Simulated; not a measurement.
Ti2Ag:

```
CELL_PARAMETERS angstrom
-1.47266 1.47266 5.91196
1.47266 -1.47266 5.91196
1.47266 1.47266 -5.91196
ATOMIC_POSITIONS crystal
Ag 0.00000 0.00000 0.00000
Ti 0.67151 0.67151 0.00000
Ti 0.32849 0.32849 0.00000
```

The cell comes from a database or a generator and needn't be the stable form of this composition.

A run of the program on this cell left the log below. Logs are shortened: lines on timing, memory, paths and dates and some standing lists are left out, and cuts for length are marked.

```text
Warning: RAYON_NUM_THREADS=2 ignored (pool sized by the plan → 2); use --threads N
LAPW: plane waves up to 7.563 Å⁻¹, error target 2.0e-3 eV per atom; small_component_spin mean_spin; Ti in spheres of 1.395 Å, 12 of its electrons in bands, Dirac shells []; Ag in spheres of 1.459 Å, 19 of its electrons in bands, Dirac shells [] (how accurate: hamiltonian.pseudopotentials.lapw.basis_error, Limitations)
Engine: dft, aarch64-unknown-linux-gnu
Pseudopotentials: kind: all_electron
Pseudopotential: Ag, LAPW, valence charge 19, lapw/all_electron/scalar/gaussian/Ag, Koelling and Harmon's equation, gaussian nucleus
Pseudopotential: Ti, LAPW, valence charge 12, lapw/all_electron/scalar/gaussian/Ti, Koelling and Harmon's equation, gaussian nucleus
Functional definition: PBEsol
  exchange = pbesol_x
  correlation = pbesol_c
Crystal: 3 atoms, lattice volume = 51.286 Å³
Basis set: ecut = 217.9335884264147 eV, 387 PW (Γ), FFT grids on a1+a3, a2+a3, a3, exchange–correlation at level 2
Bands: 26, of which v1, the nominal top of the filled ones, is band 22 counted from 1 (21 counted from 0)
Symmetry: 16 space group operations
Space group: I4/mmm (ITA 139), of the structure as read, at distance tolerance 3.7e-5 Å
k-points: 196 of 2197
Non-local potential: Ag, projectors of the file, none
Non-local potential: Ti, projectors of the file, none
Initial density: superposition of atomic densities (chi_scale 0.1, normalization cell, long waves kept (reshape's long-wave potential 0.04 eV rms))
Initial wavefunctions: plane waves of lowest kinetic energy (no species holds an atomic orbital)
Functional: x = pbesol(κ = 0.804, μ = 0.12345679012345678), c = pbesol(β = 0.046)
iter 1 solved again at ethr=3.13e-2 eV; its pass at ethr=1.00e-1 eV (dr2=1.35e1 eV) is discarded
SCF iter   1: F=—  HF=-191006.576149 eV  |F-HF|=—  |Δ(HF+E_count)|=         —  Δρ=6.73e-2  dr2=1.35e1  ethr=3.13e-2  ⟨swp⟩=2.0  Hψ=38423  notcnv=0
preconditioner: auto → Kerker (q_TF=auto, 2.649 Å⁻¹)  [metal: Δε(μ)=0.004 eV  Ē_g=3.437 eV  σ=0.050 eV  W_gap=0.02  n_scr=12 (ndim 8)  ℏωp=22.6 eV  f_vac=0.000  D(μ)=3.27/eV (n_scr^D=34)]
iter 2 solved again at ethr=1.84e-3 eV; its pass at ethr=3.13e-2 eV (dr2=7.89e-1 eV) is discarded
SCF iter   2: F=—  HF=-191006.370502 eV  |F-HF|=—  |Δ(HF+E_count)|=   2.06e-1  Δρ=3.36e-2  dr2=7.90e-1  ethr=1.84e-3  ⟨swp⟩=2.0  Hψ=27565  notcnv=0
SCF iter   3: F=—  HF=-191003.724301 eV  |F-HF|=—  |Δ(HF+E_count)|=    2.65e0  Δρ=2.08e-2  dr2=1.28e0  ethr=1.84e-3  ⟨swp⟩=3.0  Hψ=18059  notcnv=0
SCF iter   4: F=—  HF=-191003.601244 eV  |F-HF|=—  |Δ(HF+E_count)|=         —  Δρ=1.53e-2  dr2=8.10e-1  ethr=1.84e-3  ⟨swp⟩=2.0  Hψ=16660  notcnv=0
the basis was enlarged: its passes take 215.7 KiB over the memory plan, 2 of 2 planned eigensolver slots
SCF iter   5: F=—  HF=-191003.401656 eV  |F-HF|=—  |Δ(HF+E_count)|=   2.00e-1  Δρ=3.13e-3  dr2=2.07e-2  ethr=1.84e-3  ⟨swp⟩=2.0  Hψ=16661  notcnv=0
SCF iter   6: F=—  HF=-191003.400160 eV  |F-HF|=—  |Δ(HF+E_count)|=   1.50e-3  Δρ=1.97e-3  dr2=7.77e-3  ethr=4.81e-5  ⟨swp⟩=3.0  Hψ=16968  notcnv=0
SCF iter   7: F=—  HF=-191003.396335 eV  |F-HF|=—  |Δ(HF+E_count)|=   3.83e-3  Δρ=4.78e-4  dr2=2.25e-4  ethr=1.81e-5  ⟨swp⟩=2.1  Hψ=15953  notcnv=0
SCF iter   8: F=—  HF=-191003.396271 eV  |F-HF|=—  |Δ(HF+E_count)|=   6.40e-5  Δρ=2.88e-4  dr2=8.57e-5  ethr=5.23e-7  ⟨swp⟩=2.5  Hψ=16085  notcnv=0
SCF iter   9: F=—  HF=-191003.396256 eV  |F-HF|=—  |Δ(HF+E_count)|=   1.53e-5  Δρ=1.38e-4  dr2=3.84e-5  ethr=1.99e-7  ⟨swp⟩=2.1  Hψ=15939  notcnv=0
SCF iter  10: F=—  HF=-191003.396241 eV  |F-HF|=—  |Δ(HF+E_count)|=   1.49e-5  Δρ=4.05e-5  dr2=2.72e-6  ethr=8.93e-8  ⟨swp⟩=2.0  Hψ=15929  notcnv=0
SCF iter  11: F=-191003.396240 eV  HF=-191003.396240 eV  |F-HF|=9.87e-9  |Δ(HF+E_count)|=   1.03e-6  Δρ=7.51e-6  dr2=4.76e-8  ethr=6.33e-9  ⟨swp⟩=2.0  Hψ=15929  notcnv=0
SCF 1 converged in 11 iterations: F = -191003.396240 eV  dr2 = 4.76e-8
NSCF: frozen V_eff on 43 k-points
SCF converged after 11 iterations
Free energy (F): -191003.396240 eV
Harris-Foulkes:  -191003.396240 eV  (|F-HF|=9.87e-9)
Internal energy: -191003.379458 eV  (E = F + TS)
E sigma→0 (E₀):  -191003.387849 eV
Entropy (-TS):   -0.016782 eV (-5.594 meV/atom)
Fermi energy:    15.639910 eV
--- Per-component energies (eV) ---
  E_band       = -539.176176
  E_kinetic    = 198019.068811
  E_xc         = -6239.620525
  E_electrostatic = -382782.827745  (all electrons and nuclei)
  E_smearing   = -0.016782  (= −TS)
  E_closure    = 0.000000  (closes the sum)
  E_atoms      = -190985.419465  (free atoms, spherical and without spin; not in F)
  Σ components = -191003.396240   (vs F -191003.396240, Δ=0.00e0)
  Basis errors (estimates in eV, not in F): energy 3.9e-4 per atom: plane waves 2.6e-4 (1.4e-4 summed), levels above the bands 4.6e-19, relativity 7.4e-9, radial functions 1.2e-4, core shells 3.7e-7; eigenvalues (radial functions only) 1.5e-6; not estimated: angular momenta, meshes, grids; target (lapw.basis_error) 2.0e-3; muffin-tin radii Ti 1.395 Å, Ag 1.459 Å
--- Forces (eV/Å), atoms counted from 1 ---
  atom   1  Ag    -0.00000000    -0.00000000     0.00000000
  atom   2  Ti    -0.00000000     0.00000000    -0.00000736
  atom   3  Ti    -0.00000000     0.00000000     0.00000736
  max |Σ_I F_I| component: 2.43e-17 eV/Å
--- Stress (GPa, compression-positive) ---
       -3.570919       0.000000       0.000000
        0.000000      -3.570919       0.000000
        0.000000       0.000000      -3.136669
  P = ⅓ Tr σ = -3.4262 GPa (-34.262 kbar)
--- Band table (eV; the first three rows and the last of 196) ---
  k-point 0: bands = ["-76.8513", "-41.1166", "-40.9904", "-40.3160", "-40.2936", "-40.2936", "-17.6124", "-17.3405", "-17.3405", "-17.2229", "-17.1427", "-17.1427", "8.4941", "9.5924", "9.8176", "11.0908", "11.0908", "11.6230", "12.4694", "14.0391", "14.1262", "15.9577", "16.3894", "16.8201", "16.8201", "17.8475"]
  k-point 1: bands = ["-76.8509", "-41.1090", "-40.9895", "-40.3158", "-40.2972", "-40.2971", "-17.6069", "-17.3731", "-17.3603", "-17.2000", "-17.1661", "-17.1557", "8.7382", "9.6880", "9.9236", "10.9713", "11.0185", "11.5320", "12.7243", "14.1192", "14.1571", "16.0112", "16.0982", "16.7512", "17.2990", "17.3811"]
  k-point 2: bands = ["-76.8495", "-41.0879", "-40.9872", "-40.3152", "-40.3071", "-40.3067", "-17.5952", "-17.4259", "-17.4148", "-17.2258", "-17.1914", "-17.1734", "9.4220", "9.9714", "10.1885", "10.7172", "10.8308", "11.2963", "13.3534", "14.1225", "14.4536", "15.9539", "16.1486", "16.6223", "16.9570", "17.4044"]
  k-point 195: bands = ["-76.8511", "-41.1161", "-40.9861", "-40.3165", "-40.2974", "-40.2933", "-17.6019", "-17.3731", "-17.3358", "-17.2182", "-17.1594", "-17.1442", "9.1420", "9.6320", "10.2118", "10.4698", "11.0970", "11.1781", "11.5771", "14.2244", "14.5029", "15.8459", "16.5505", "16.5973", "17.3808", "17.7189"]
```

Q: What input gives this log?

A: Band structure with PBEsol, no spin polarisation. The files as run (others can give the same):

input.yaml
```yaml
crystal:
  lattice:
    - [-1.47266412, 1.47266412, 5.91195787]
    - [1.47266412, -1.47266412, 5.91195787]
    - [1.47266412, 1.47266412, -5.91195787]
  atoms:
    - { symbol: Ag, position: [0.0, 0.0, 0.0] }
    - { symbol: Ti, position: [0.67151062, 0.67151062, 0.0] }
    - { symbol: Ti, position: [0.32848938, 0.32848938, 0.0] }
kpoints:
  mp_grid: { grid: [13, 13, 13] }
  band_path:
    path:
      - [0.0, 0.0, 0.0]
      - [-0.5, 0.5, 0.0]
      - [-0.5, 0.5, -0.0310252118]
      - [-0.2655126059, 0.2655126059, -0.2655126059]
      - [0.0, 0.0, 0.0]
      - [0.5, 0.5, -0.5]
      - [0.2655126059, 0.7344873941, -0.7344873941]
      - [0.0, 0.5, -0.5]
    npoints: 6
scf:
  occupations: { method: fermi_dirac, width: 0.05 }
hamiltonian:
  xc: pbesol
  pseudopotentials: { kind: all_electron, lapw: { basis_error: 0.002 } }
output:
  forces: true
  stress: true
  eigenvalues: true
```

Potentials or basis: all-electron LAPW, scalar-relativistic.
Command:
```bash
$ dft run input.yaml --threads 2 --pin off --max-ram 8192MiB --backend cpu --events-out ev --progress --plain --runs-dir out
```

The PBEsol band structure behind this (3 atoms in its input) needed 30 s on 2 threads of Arm Neoverse V2, with a peak memory of 0.77 GiB. The host was shared, so the time is rough. The program was a development build.
